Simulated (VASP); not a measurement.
Runs of VASP 6.6.1 on AlPt. It takes space group P2_13 (No. 198, cubic). The conventional cell has a = 4.879 Å, b = 4.879 Å, c = 4.879 Å, α = 90.00°, β = 90.00°, γ = 90.00°. Pt (site symmetry 3) is surrounded by 7 Al at 2.60 to 2.63 Å. Al (site symmetry 3) is surrounded by 7 Pt at 2.60 to 2.63 Å. The cell is a database's computed one.

```tsv
task	cell	smearing	target pressure	other keys	gap on the mesh (eV)	pressure (GPa)	relaxed volume (Å³/atom)	largest force (eV/Å)
relaxation of the volume alone	relaxed	gaussian 0.02 eV	-	ISIF = 7; ISMEAR = 0; SIGMA = 0.02; AMIX = 0.2	none	0.0	(a)	0.01
relaxation of cell and atoms	relaxed	fermi-dirac 0.05 eV	-	-	none	0.0	14.85	0.01
relaxation of cell and atoms	relaxed to 5 GPa	fermi-dirac 0.05 eV	5 GPa	-	none	5.0	-	-
relaxation of cell and atoms	relaxed to 2 GPa	fermi-dirac 0.05 eV	2 GPa	-	none	2.0	-	0.01
relaxation of cell and atoms	relaxed to 30 GPa	fermi-dirac 0.05 eV	30 GPa	-	none	30.0	-	0.01
relaxation of cell and atoms	relaxed to 20 GPa	fermi-dirac 0.05 eV	20 GPa	-	none	20.0	-	0.01
relaxation of cell and atoms	relaxed to 10 GPa	fermi-dirac 0.05 eV	10 GPa	-	none	10.0	-	0.01
```

Alike in all rows: level PBE; potentials or basis VASP PAW PBE potentials, release 64 (Pt, Al); no spin polarisation; k mesh 5 × 5 × 5; cutoff (eV) 600.

Question: Estimate the missing entries.

Answer: (a) 14.84.

Caveats: the cell is relaxed towards a set pressure, so the enthalpy falls and the energy may rise (some runs).

A k mesh can miss the band edges, and the runs leave out spin-orbit coupling on Pt.

A gap of «none» marks a metal or a gap under the smearing width.

Run times: 7 timed runs behind this (PBE cell relaxation; inputs of 8 atoms) needed 3.5 to 8 min of wall time each (median 5.2 min), on one MPI rank of AMD EPYC 7571. Launch command: `mpirun -np 1 vasp_std > vasp.out`. The hosts were shared, so the times are rough.
